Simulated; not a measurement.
YN: the effect of functional

YN:

```
Y N
1.0
     0.00000    2.69993    2.69993
     2.69993    0.00000    2.69993
     2.69993    2.69993    0.00000
Y N
1 1
Direct
  0.00000 0.00000 0.00000
  0.25000 0.25000 0.25000
```

The cell comes from a database or a generator and needn't be the stable form of this composition.

The cell isn't the ideal one: volume scaled by 1.06.

Alike in all runs:

```yaml
Program: an electronic-structure code
Task: single point
Potentials_or_basis: all-electron LAPW, scalar-relativistic
Basis_error_allowed: 0.001 eV/atom
k_mesh: 9 × 9 × 9
Occupations: fermi-dirac, width 0.05 eV
Spin: no spin polarisation
```

Question: One run gave: gap on the mesh 1.87 eV; pressure -12.1 GPa. Which functional did it use?
A. LDA
B. r2SCAN
C. PBEsol

Answer: A.

```csv
functional,cutoff,gap on the mesh (eV),pressure (GPa)
LDA,263 eV (chosen from the basis error),1.87,-12.1
PBEsol,264 eV (chosen from the basis error),1.86,-9.7
r2SCAN,263 eV (chosen from the basis error),2.38,-7.7
```

Caveats: an odd mesh through Γ misses points on the zone boundary, where band edges often lie.

Wall-clock times with 2 atoms in the input: PBEsol single point, 15 s; LDA single point, 16 s; r2SCAN single point, 17 s. They ran on one thread of Arm Neoverse V1. Each time covers all that its run computed. The hosts were shared, so the times are rough. The program was a development build.
